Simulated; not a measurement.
All numbers below come from an electronic-structure code, DFT PBE, scalar-relativistic, plane waves, PAW. Settings: cutoff 420 eV, Γ-centred meshes spaced at most about 0.3 Å⁻¹ (2π included), Gaussian smearing. No spin polarisation.

These are static total energies at zero pressure.

Problem. Order these relaxed structures of KMgF3 by energy, lowest first, with the energy over the lowest of them.
1.

```xyz
5
Lattice="4.8200 -1.5294 0.0000 4.8200 1.5294 0.0000 -3.4744 0.0000 5.7401" Properties=species:S:1:pos:R:3 pbc="T T T"
K     2.0659    0.0000    0.0354
Mg   -0.1027    0.0000    2.4814
F     8.8516    0.0000    0.7182
F     5.9938    0.0000    2.1441
F     3.8962    0.0000    3.5299
```

2.

```xyz
10
Lattice="1.5729 -5.6266 0.0000 1.5729 5.6266 0.0000 0.0000 0.0000 7.7538" Properties=species:S:1:pos:R:3 pbc="T T T"
K     1.5729    2.7435    1.9384
K     1.5729   -2.7435    5.8153
Mg    0.0000    0.0000    0.0000
Mg    0.0000    0.0000    3.8769
F     1.5729   -5.0789    1.9384
F     1.5729    5.0789    5.8153
F     1.5729    1.3006    4.2009
F     1.5729   -1.3006    0.3240
F     1.5729   -1.3006    3.5529
F     1.5729    1.3006    7.4298
```

3.

```xyz
5
Lattice="4.0539 0.0000 0.0000 0.0000 4.0539 0.0000 0.0000 0.0000 4.0539" Properties=species:S:1:pos:R:3 pbc="T T T"
K     2.0269    2.0269    2.0269
Mg    0.0000    0.0000    0.0000
F     0.0000    2.0269    0.0000
F     0.0000    0.0000    2.0269
F     2.0269    0.0000    0.0000
```

4.

```xyz
10
Lattice="3.1494 1.8183 5.7372 -3.1494 1.8183 5.7372 0.0000 -3.6366 5.7372" Properties=species:S:1:pos:R:3 pbc="T T T"
K     0.0000    0.0000    8.6059
K     0.0000    0.0000    0.0000
Mg    0.0000    0.0000   12.9088
Mg    0.0000    0.0000    4.3029
F    -1.3091   -1.8183    7.1716
F     2.2292   -0.2245    7.1716
F    -0.9202    2.0428    7.1716
F     1.3091    1.8183   10.0402
F    -2.2292    0.2245   10.0402
F     0.9202   -2.0428   10.0402
```

Solution. 3 (0 meV/atom), 2 (69 meV/atom), 1 (196 meV/atom), 4 (280 meV/atom). Forms: cell 3 cubic perovskite type, Pm-3m; cell 2 Cmcm; cell 1 Cm; cell 4 calcite type, R-3c. Counting F atoms around K and Mg (those within 1.25 times the shortest such distance or 1.15 times the sum of covalent radii, 1.27 where that leaves under three): cell 3 has K 12, Mg 6; cell 2 has K 8, Mg 6; cell 1 has K 7, Mg 5; cell 4 has K 6, Mg 3. Origin: cell 1, cell 2 and cell 4, invented; cell 3, reached from a cell as deposited in COD, among other starts.

Cells relaxed within their symmetry can be saddle points. Some candidate types were left out of the draw beforehand, so a known form may be missing.
